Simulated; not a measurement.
**NiPt: the effect of target pressure**

NiPt:

```
CELL_PARAMETERS angstrom
2.70994 0.00000 0.00000
0.00000 2.70994 0.00000
0.00000 0.00000 3.57832
ATOMIC_POSITIONS crystal
Pt 0.00000 0.00000 0.00000
Ni 0.50000 0.50000 0.50000
```

The cell comes from a database or a generator and needn't be the stable form of this composition.

Alike in all runs:

```yaml
Program: an electronic-structure code
Task: relaxation of cell and atoms
Functional: r2SCAN
Potentials_or_basis: built-in PAW
Cutoff: "500 eV (not typed: the program's choice for these potentials)"
k_mesh: 10 × 10 × 8
Occupations: fermi-dirac, width 0.05 eV
Spin: collinear spin, ferromagnetic start
Starting_moments: "[0.0, 1.0] μB"
```

Each run relaxes the cell or the atoms first.

```tsv
target pressure	relaxed volume (Å³/atom)	moment (μB)
0 GPa	13.12	1.36
2 GPa	13.02	1.35
5 GPa	?	?
10 GPa	12.62	1.30
20 GPa	12.21	1.24
30 GPa	11.87	1.20
```

**Question.** What does the run with target pressure 5 GPa give?

**Answer.** Relaxed volume 12.86 Å³/atom; moment 1.33 μB.

Worked out: In Murnaghan's law V^(-B') rises as a straight line in P. The other rows fit best with B' = 4.9, V0 = 13.13 Å³/atom and B0 = 231 GPa, which gives 12.86 Å³/atom at 5 GPa, against the run's 12.86. A parabola through the other rows of the moment, of slope -0.00648 μB per GPa there, gives 1.33 μB, against the run's 1.33.

Caveats: the magnetic or orbital state may not be the lowest; the plane-wave basis is chosen anew once the cell has moved, so the energies of steps on either side of that aren't comparable; the PAW data sets come from PBE, with cores solved anew for the run's functional, which leaves a small shift of forces and pressure.

Timing: 6 timed runs behind this (r2SCAN cell relaxation; inputs of 2 atoms) needed 32 to 54 s of wall time each (median 46 s), on 2 threads of Intel Xeon 6975P-C (Granite Rapids). Launch command: `dft run input.yaml --threads 2 --pin off --max-ram 5632MiB --backend cpu --events-out ev --progress --plain --runs-dir out`. The hosts were shared with other jobs. The program was a development build.
